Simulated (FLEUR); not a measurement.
# MgSe (Fm-3m) in FLEUR: a series of runs, part 2 of 2

FLEUR MaX-R8.1 (later development tree). The steps go on from the part before.

## 3. Band structure, r2SCAN

Changes to inp.xml since step 2:

```diff
@@ -7,5 +7,8 @@
       <cutoffs Kmax="4.38" Gmax="13.6" GmaxXC="13.6" numbands="0"/>
-      <scfLoop itmax="60" minDistance="0.00001" maxIterBroyd="15" imix="Anderson" alpha="0.05" precondParam="0.0" spinf="2.0" sdNocoIR="T"/>
-      <coreElectrons ctail="T" frcor="F" kcrel="0" coretail_lmax="0"/>
-      <xcFunctional name="PBEs" relativisticCorrections="F"/>
+      <scfLoop itmax="80" minDistance="0.0001" maxIterBroyd="30" imix="Anderson" alpha="0.05" precondParam="0.0" spinf="2.0" sdNocoIR="T"/>
+      <coreElectrons ctail="F" frcor="F" kcrel="0" coretail_lmax="0"/>
+      <xcFunctional name="LibXC" relativisticCorrections="F">
+         <LibXCName exchange="mgga_x_r2scan" correlation="mgga_c_r2scan"/>
+         <AuxGGA exchange="117" correlation="130"/>
+      </xcFunctional>
       <magnetism jspins="1"/>
```

The input, crystal.txt:

```
MgSe
&input cartesian=F /
0.0000000000  2.7255000000  2.7255000000
2.7255000000  0.0000000000  2.7255000000
2.7255000000  2.7255000000  0.0000000000
1.8897261246
1.0 1.0 1.0

2
34 0.5000000000  0.5000000000  0.5000000000
12 0.0000000000  0.0000000000  0.0000000000

&kpt div1=8 div2=8 div3=8 gamma=T /
```

Changes to inp.xml (bands) since step 2:

```diff
@@ -7,5 +7,8 @@
       <cutoffs Kmax="4.38" Gmax="13.6" GmaxXC="13.6" numbands="0"/>
-      <scfLoop itmax="60" minDistance="0.00001" maxIterBroyd="15" imix="Anderson" alpha="0.05" precondParam="0.0" spinf="2.0" sdNocoIR="T"/>
-      <coreElectrons ctail="T" frcor="F" kcrel="0" coretail_lmax="0"/>
-      <xcFunctional name="PBEs" relativisticCorrections="F"/>
+      <scfLoop itmax="80" minDistance="0.0001" maxIterBroyd="30" imix="Anderson" alpha="0.05" precondParam="0.0" spinf="2.0" sdNocoIR="T"/>
+      <coreElectrons ctail="F" frcor="F" kcrel="0" coretail_lmax="0"/>
+      <xcFunctional name="LibXC" relativisticCorrections="F">
+         <LibXCName exchange="mgga_x_r2scan" correlation="mgga_c_r2scan"/>
+         <AuxGGA exchange="117" correlation="130"/>
+      </xcFunctional>
       <magnetism jspins="1"/>
```

Potentials or basis: all-electron, FLAPW.

Command:

```sh
inpgen -f crystal.txt -profile fastHighL
# inp.xml edited to the form shown
fleur_MPI
fleur_MPI   # second run, on inp.xml (bands)
```

Run time: 53 s. Hardware: 1 thread of Arm Neoverse V1, shared host; peak memory 0.08 GiB.

The run converged. Its results:

```yaml
Free_energy: -71592.5727 eV
Band_gap_on_the_k_mesh: 2.49 eV, indirect (least direct gap 3.51 eV)
Band_gap_along_the_path: 2.49 eV, indirect (least direct gap 3.51 eV)
Valence_electrons_inside_the_program's_atomic_spheres: Se 15.07; Mg 8.44 (radii Se 2.53, Mg 2.24 bohr)
```

Levels at the corners of the path, in eV from the valence-band top:
```csv
point,band 11,band 12,band 13,band 14,band 15,band 16
Γ,0.00,0.00,0.00,3.51,8.03,8.03
X,-4.32,-1.82,-1.82,2.49,4.52,12.86
W,-3.35,-3.35,-2.51,5.20,7.77,8.25
K,-3.82,-3.33,-1.47,3.71,6.92,9.71
Γ,0.00,0.00,0.00,3.51,8.03,8.03
L,-4.97,-0.61,-0.61,4.52,6.74,6.74
U,-3.82,-3.33,-1.47,3.71,6.92,9.71
W,-3.35,-3.35,-2.51,5.20,7.77,8.25
L,-4.97,-0.61,-0.61,4.52,6.74,6.74
K,-3.82,-3.33,-1.47,3.71,6.92,9.71
U,-3.82,-3.33,-1.47,3.71,6.92,9.71
X,-4.32,-1.82,-1.82,2.49,4.52,12.86
```

Core levels (eV from the Fermi level):
| atom | levels |
| --- | --- |
| 1 Se | 1s1/2 -12494.3, 2s1/2 -1598.9, 2p1/2 -1433.2, 2p3/2 -1391.4, 3s1/2 -205.9, 3p1/2 -149.3, 3p3/2 -143.4 |
| 2 Mg | 1s1/2 -1255.2 |

Caveat: the meta-GGA is that of a development version, with a GGA for the radial functions and cores and without core tails. r2SCAN opens gaps a little over a GGA but as a rule still falls short of measured ones.
